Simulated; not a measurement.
Ga2Pt: projected DOS by orbital

```yaml
crystal:
  lattice:
    - [0.00000, 2.96792, 2.96792]
    - [2.96792, 0.00000, 2.96792]
    - [2.96792, 2.96792, 0.00000]
  atoms:
    - { symbol: Ga, position: [0.75000, 0.75000, 0.75000] }
    - { symbol: Ga, position: [0.25000, 0.25000, 0.25000] }
    - { symbol: Pt, position: [0.00000, 0.00000, 0.00000] }
```

Atoms are numbered in the order listed.

Structure from Materials Project entry mp-22095 (possibly hypothetical), not relaxed further.

Spin–orbit coupling is left out, though it moves levels of the heavy atoms by tenths of an eV or more.

The calculation used DFT, r2SCAN, all-electron LAPW, scalar-relativistic.

Settings: a Γ-centred 11×11×11 k mesh, Fermi–Dirac smearing of 0.03 eV, basis error target 1 meV/atom, no spin polarisation.

States per eV for one atom of each kind, in 0.4 eV bins named by their centres, from the Fermi level, projected on a minimal set of Löwdin-orthogonalised atomic shells; orbitals are real harmonics on the Cartesian axes, equal curves share a column, and empty bins are left out, as is all above 6.4 eV, near the top of the computed bands.

Pt3 5d:

```
# E all dz2=dx2-y2 dxz=dyz=dxy
-9.9 0.01 0.00 0.00
-9.5 0.02 0.00 0.01
-9.1 0.04 0.00 0.01
-8.7 0.07 0.00 0.02
-8.3 0.08 0.00 0.02
-7.9 0.08 0.00 0.03
-7.5 0.08 0.00 0.03
-7.1 0.48 0.00 0.16
-6.7 0.86 0.00 0.29
-6.3 0.42 0.01 0.13
-5.9 0.30 0.03 0.08
-5.5 0.32 0.09 0.05
-5.1 1.65 0.32 0.34
-4.7 2.97 0.35 0.75
-4.3 1.67 0.23 0.40
-3.9 3.13 0.64 0.62
-3.5 5.64 1.98 0.56
-3.1 1.79 0.49 0.27
-2.7 0.60 0.16 0.10
-2.3 0.35 0.07 0.07
-1.9 0.42 0.08 0.09
-1.5 0.32 0.05 0.08
-1.1 0.31 0.06 0.06
-0.7 0.35 0.09 0.06
-0.3 0.28 0.06 0.05
0.1 0.23 0.05 0.05
0.5 0.18 0.03 0.04
0.9 0.13 0.02 0.03
1.3 0.08 0.01 0.02
1.7 0.05 0.01 0.01
2.1 0.08 0.01 0.02
2.5 0.13 0.00 0.04
2.9 0.15 0.01 0.04
3.3 0.18 0.01 0.05
3.7 0.14 0.01 0.04
4.1 0.07 0.00 0.02
4.5 0.03 0.00 0.01
4.9 0.07 0.01 0.02
5.3 0.11 0.01 0.03
5.7 0.13 0.01 0.03
6.1 0.15 0.01 0.04
```

Ga1 4p:

```
# E all pz=px=py
-11.1 0.01 0.00
-10.7 0.03 0.01
-10.3 0.05 0.02
-9.9 0.07 0.02
-9.5 0.08 0.03
-9.1 0.11 0.04
-8.7 0.12 0.04
-8.3 0.10 0.03
-7.9 0.08 0.03
-7.5 0.05 0.02
-7.1 0.22 0.07
-6.7 0.15 0.05
-6.3 0.08 0.03
-5.9 0.09 0.03
-5.5 0.13 0.04
-5.1 0.36 0.12
-4.7 0.44 0.15
-4.3 0.26 0.09
-3.9 0.32 0.11
-3.5 0.16 0.05
-3.1 0.15 0.05
-2.7 0.13 0.04
-2.3 0.14 0.05
-1.9 0.21 0.07
-1.5 0.23 0.08
-1.1 0.27 0.09
-0.7 0.35 0.12
-0.3 0.34 0.11
0.1 0.34 0.11
0.5 0.32 0.11
0.9 0.31 0.10
1.3 0.26 0.09
1.7 0.16 0.05
2.1 0.13 0.04
2.5 0.14 0.05
2.9 0.19 0.06
3.3 0.37 0.12
3.7 0.30 0.10
4.1 0.15 0.05
4.5 0.07 0.02
4.9 0.18 0.06
5.3 0.38 0.13
5.7 0.46 0.15
6.1 0.55 0.18
```

Ga1 4s:

```
# E all
-11.5 0.01
-11.1 0.04
-10.7 0.06
-10.3 0.07
-9.9 0.08
-9.5 0.10
-9.1 0.13
-8.7 0.15
-8.3 0.14
-7.9 0.13
-7.5 0.14
-7.1 0.51
-6.7 0.37
-6.3 0.10
-5.9 0.05
-5.5 0.03
-5.1 0.03
-4.7 0.02
-4.3 0.02
-3.9 0.05
-3.5 0.01
-3.1 0.05
-2.7 0.05
-2.3 0.05
-1.9 0.06
-1.5 0.06
-1.1 0.06
-0.7 0.06
-0.3 0.06
0.1 0.07
0.5 0.10
0.9 0.08
1.3 0.04
1.7 0.04
2.1 0.07
2.5 0.13
2.9 0.17
3.3 0.32
3.7 0.23
4.1 0.10
4.5 0.04
4.9 0.12
5.3 0.17
5.7 0.11
6.1 0.06
```

Pt3 6s:

```
# E all
-11.5 0.01
-11.1 0.05
-10.7 0.07
-10.3 0.08
-9.9 0.09
-9.5 0.09
-9.1 0.11
-8.7 0.11
-8.3 0.09
-7.9 0.06
-7.5 0.04
-7.1 0.01
-6.3 0.01
-5.9 0.03
-5.5 0.05
-5.1 0.02
-4.7 0.04
-4.3 0.07
-3.9 0.11
-3.5 0.13
-3.1 0.11
-2.7 0.09
-2.3 0.06
-1.9 0.05
-1.5 0.04
-1.1 0.03
-0.7 0.03
-0.3 0.02
0.1 0.02
0.5 0.01
0.9 0.01
1.3 0.01
1.7 0.01
2.1 0.01
2.9 0.01
3.3 0.02
3.7 0.01
4.5 0.01
4.9 0.14
5.3 0.20
5.7 0.18
6.1 0.09
```

Timing: the run behind this (3 atoms in its input) took 86 s of wall time on one thread (processor not recorded). The program was a development build.
